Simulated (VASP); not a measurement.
# ZnHg3 under changes of volume

One of the cells (26.012 Å³/atom); the others are scaled copies at fixed shape and fractional positions:

```xyz
4
Lattice="0.0000 3.7331 3.7331 3.7331 0.0000 3.7331 3.7331 3.7331 0.0000" Properties=species:S:1:pos:R:3 pbc="T T T"
Hg    3.7331    3.7331    3.7331
Hg    5.5996    5.5996    5.5996
Hg    1.8665    1.8665    1.8665
Zn    0.0000    0.0000    0.0000
```

The cell comes from a database or a generator and needn't be the stable form of this composition.

| Property | Result |
| --- | --- |
| Program | VASP 6.6.1 |
| Functional | PBE |
| Potentials or basis | VASP PAW PBE potentials, release 64 (Hg, Zn) |
| Cutoff | 520 eV |
| k mesh | 6 × 6 × 6 |
| Occupations | fermi-dirac, width 0.05 eV |
| Spin | no spin polarisation |

| volume (Å³/atom) | energy over the lowest point (meV/atom) | pressure (GPa) |
| --- | --- | --- |
| 23.971 | 4.81 | 1.2 |
| 24.482 | 1.34 | 0.6 |
| 24.992 | 0.00 | 0.1 |
| 26.012 | 1.63 | -0.6 |
| 26.522 | 3.73 | -0.9 |
| 27.032 | ? | ? |

**Question.** What does the run at 27.032 Å³/atom give?

**Answer.** Energy over the lowest point 6.84 meV/atom; pressure -1.2 GPa.

Worked out: A Birch-Murnaghan fit of order 3 (a polynomial in V^(-2/3)) to the other rows has its minimum at 25.15 Å³/atom with B0 = V·E''(V) = 22 GPa (rough, since the energies scatter). It gives 6.24 meV/atom at 27.032 Å³/atom, against the run's 6.84, and -dE/dV = -0.8 GPa, against -1.2.

Energies are extrapolated to zero smearing.

Run times: 6 timed runs behind this (PBE equation of state; inputs of 4 atoms) took 57 to 73 s of wall time each (median 69 s), on one MPI rank of Intel Xeon Platinum 8259CL (Skylake/Cascade Lake). Launch command: `mpirun -np 1 vasp_std > vasp.out`. The hosts were shared, so the times are rough.
